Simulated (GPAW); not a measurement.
Input of a GPAW 26.7.0 run:

run.py

```python
from ase.dft.bandgap import bandgap
from ase.io import read, write
from ase.units import GPa
from gpaw import GPAW, PW

atoms = read('POSCAR')

calc = GPAW(mode=PW(600),
            xc='RPBE',
            kpts={'size': (7, 7, 4), 'gamma': True},
            occupations={'name': 'methfessel-paxton', 'order': 0, 'width': 0.05},
            nbands=52,
            convergence={'density': 1e-05, 'energy': 1e-05},
            maxiter=150,
            txt='gpaw.txt')
atoms.calc = calc
energy = atoms.get_potential_energy()
forces = atoms.get_forces()
stress = atoms.get_stress()
calc.write('gs.gpw')
write('result.traj', atoms)
print(f'Energy: {energy:.6f} eV')
print('Forces (eV/A):')
print(forces.round(4))
print('Stress (GPa):', (stress / GPa).round(3))
print('Fermi level:', round(calc.get_fermi_level(), 4), 'eV')
print(f'Gap: {bandgap(calc)[0]:.4f} eV, direct: {bandgap(calc, direct=True)[0]:.4f} eV')
```

Contents of POSCAR:

```
TiGeSb
1.0
    3.7022000000      0.0000000000      0.0000000000
    0.0000000000      3.7022000000      0.0000000000
    0.0000000000      0.0000000000      8.2137000000
Sb Ge Ti
2 2 2
Direct
    0.0000000000      0.5000000000      0.3844400000
    0.5000000000      0.0000000000      0.6155600000
    0.5000000000      0.5000000000      0.0000000000
    0.0000000000      0.0000000000      0.0000000000
    0.0000000000      0.5000000000      0.7512500000
    0.5000000000      0.0000000000      0.2487500000
```

Potentials or basis: the program's PAW data sets (release 1.2.1) made for this functional, pw.

Command:

```console
$ OMP_NUM_THREADS=1 python run.py
```

Problem. Estimate the pressure.

Solution. 4.0 GPa.

Problem. Predict the band gap on the k mesh.

Solution. None (metal or under the smearing width).

Problem. Predict the largest force.

Solution. 0.072 eV/Å.

Stress tensor (GPa, compression positive):
```
4.10 0.00 0.00
0.00 4.10 0.00
0.00 0.00 3.91
```

The run has no spin-orbit coupling, so splittings on Sb are missing.

The RPBE single point behind this (6 atoms in its input) took 1.8 min on one thread of Arm Neoverse V2. The host was shared, so the time is rough.
